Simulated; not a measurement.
Relaxing MoPd2

Computed with DFT PBE, scalar-relativistic, plane waves, PAW.

The start is a database structure of MoPd2, space group Immm (No. 71).

Input of the last, converged step (default PAW datasets):

```yaml
crystal:
  lattice:
    - [-1.3820767941, 1.9845586919, 4.1386876337]
    - [1.3820767941, -1.9845586919, 4.1386876337]
    - [1.3820767941, 1.9845586919, -4.1386876337]
  atoms:
    - { symbol: Mo, position: [0.0, 0.0, 0.0] }
    - { symbol: Pd, position: [0.3348685335, 0.3348685335, 0.0] }
    - { symbol: Pd, position: [0.6651314665, 0.6651314665, 0.0] }
basis:
  ecutwfc: 420
kpoints:
  mp_grid: { grid: [20, 20, 20] }
hamiltonian:
  xc: pbe
scf:
  occupations: { method: gaussian, width: 0.1 }
output:
  forces: true
  stress: true
  eigenvalues: true
  write_density: true
  write_potential: true
  elf: true
  volumetric_format: npy
relax:
  adjacent_minimum: "off"
  f_tol: 0.01
  max_steps: 80
  cell: { stress_tol: 0.05 }
```

Launched as:

```bash
dft run input.yaml --threads 1 --pin off --max-ram 2560MiB --backend cpu --events-out ev --progress --plain --runs-dir out
```

It took 5.8 min on 1 thread of Arm Neoverse V1 (shared host), peak memory 1.3 GiB.

The program printed at the end:

```
SCF converged after 7 iterations
Free energy (F): -18902.052216 eV
Harris-Foulkes:  -18902.052216 eV  (|F-HF|=0.00e0)
Internal energy: -18902.040797 eV  (E = F + TS)
E sigma→0 (E₀):  -18902.046506 eV
Entropy (-TS):   -0.011419 eV (-3.806 meV/atom)
Fermi energy:    20.573350 eV
--- Per-component energies (eV) ---
  E_band       = -336.872104
  E_kinetic    = 1466.367877
  E_local      = -4413.674738  (includes V_loc(G=0)·N_el)
  E_nonlocal   = 573.810398
  E_hartree    = 1745.232565
  E_xc         = -521.505546
  E_vxc        = -653.197881  (∫ρ·V_xc dr)
  E_paw        = -10700.055029  (= ΣΔE_a)
  E_vpaw       = -800.643364  (= ΣTr[D̂ρ^β])
  E_aug_tail   = 0.000475  (compensation charges beyond the density's cutoff)
  E_ewald      = -7052.216798
  E_smearing   = -0.011419  (= −TS)
  E_closure    = 0.000000  (closes the sum)
  Σ components = -18902.052216   (vs F -18902.052216, Δ=0.00e0)
--- Forces (eV/Å), atoms counted from 1 ---
  atom   1  Mo     0.00000000     0.00000000     0.00000000
  atom   2  Pd     0.00000000     0.00000000    -0.00120222
  atom   3  Pd     0.00000000     0.00000000     0.00120222
  max |Σ_I F_I| component: 0.00e0 eV/Å
--- Stress (GPa, compression-positive) ---
       -0.015351       0.000000       0.000000
        0.000000       0.016575       0.000000
        0.000000       0.000000      -0.019096
  P = ⅓ Tr σ = -0.0060 GPa (-0.060 kbar)
--- Relaxed structure (3 steps of the walk, 2 accepted, 1 SCFs on fresh bases) ---
  F+E_penalty+E_count = -18902.05221602 eV   max|allowed force component| = 1.202e-3 eV/Å   (the final SCF, on the basis selected at the relaxed cell)
  cell:  # Å, volume = 45.3475 Å³
    - [-1.381312, 1.984421, 4.135879]
    - [1.381312, -1.984421, 4.135879]
    - [1.381312, 1.984421, -4.135879]
  atoms:
    - { symbol: Mo, position: [0.0, 0.0, 0.0] }
    - { symbol: Pd, position: [0.334853, 0.334853, 0.0] }
    - { symbol: Pd, position: [0.665147, 0.665147, 0.0] }
```

Absolute energies hang on the potentials; compare differences alone.

The result has space group Immm (No. 71). Mo has 2 Mo at 2.76 Å and 10 Pd at 2.77–2.78 Å; Pd has 7 Pd at 2.73–2.80 Å and 5 Mo at 2.77–2.78 Å.

Against the elements it lies at -0.11 eV/atom. Formation energies are uncorrected and refer to the elements' standard structures at the same level.

The k mesh leaves about 4 meV/atom of noise in metals.

A structure relaxed within its symmetry needn't be a true minimum.